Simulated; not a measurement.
Does ZnCdSe2 in P3m1 form from CdSe and ZnSe?

Plane-wave DFT with scalar-relativistic PAW potentials, cutoff 500 eV, Γ-centred meshes chosen by cell and gap, Gaussian smearing with energies taken to zero width. Every cell was relaxed (cell and atoms) in a run of its own, within the symmetry of its start. Functional: r2SCAN.

The ternary relaxed to P3m1, 4 atoms in the computed cell, a = 4.154 Å, c = 6.884 Å; sites (symmetry × multiplicity) Zn 3m. × 1, Cd 3m. × 1, Se 3m. × 1 + 3m. × 1.

Total energies hold large constants for each element; a whole number of eV per atom of each element is taken off below, which cancels in a balanced reaction.

| compound | lowest structure computed | structures tried | V (Å³/atom) | gap on mesh (eV) | E (eV per formula unit, common shift removed) |
| --- | --- | --- | --- | --- | --- |
| ZnCdSe2 | P3m1 | 1 | 25.71 | 1.24 | -3.2155 |
| CdSe | F-43m | 2 | 28.84 | 1.04 | -1.8360 |
| ZnSe | F-43m | 2 | 22.72 | 1.87 | -1.4986 |

Task: Balance the reaction and work out its energy at 0 K.

Result: The balance is CdSe + ZnSe → ZnCdSe2. ΔE = 0.119 eV per formula unit, 30 meV/atom, and the volume changes by -0.3 %. This form of the ternary lies above these binaries, so at 0 K it is at best metastable, by at least this much: a few tens of meV per atom are within reach of entropy at synthesis temperatures (k_BT is 86 meV at 1000 K), though mixing entropy favours a disordered solid solution, not this ordered cell. Against the elements it is bound by 0.78 eV/atom, 26 times the size of this reaction energy: the binaries together are bound more strongly still, and stability is decided by the small difference. A lower form of a binary that wasn't tried would raise the value, and a lower form of the ternary would lower it. This functional puts CdSe lowest in F-43m, which isn't its usual phase at room temperature.

An odd mesh misses points on the zone edge, so a gap read on it can be too wide.

Cost: 6 timed runs behind this (inputs of 2 to 4 atoms) needed 2.1 s to 2.8 min of wall time each (median 21 s), on 1 to 8 threads of various Arm Neoverse and Intel Xeon processors (where recorded). Launch command of the longest: `dft run input.yaml --threads 1 --pin off --max-ram 2560MiB --backend cpu --events-out ev --progress --plain --runs-dir out`. Some hosts were shared, so the times are rough. The program was a development build.
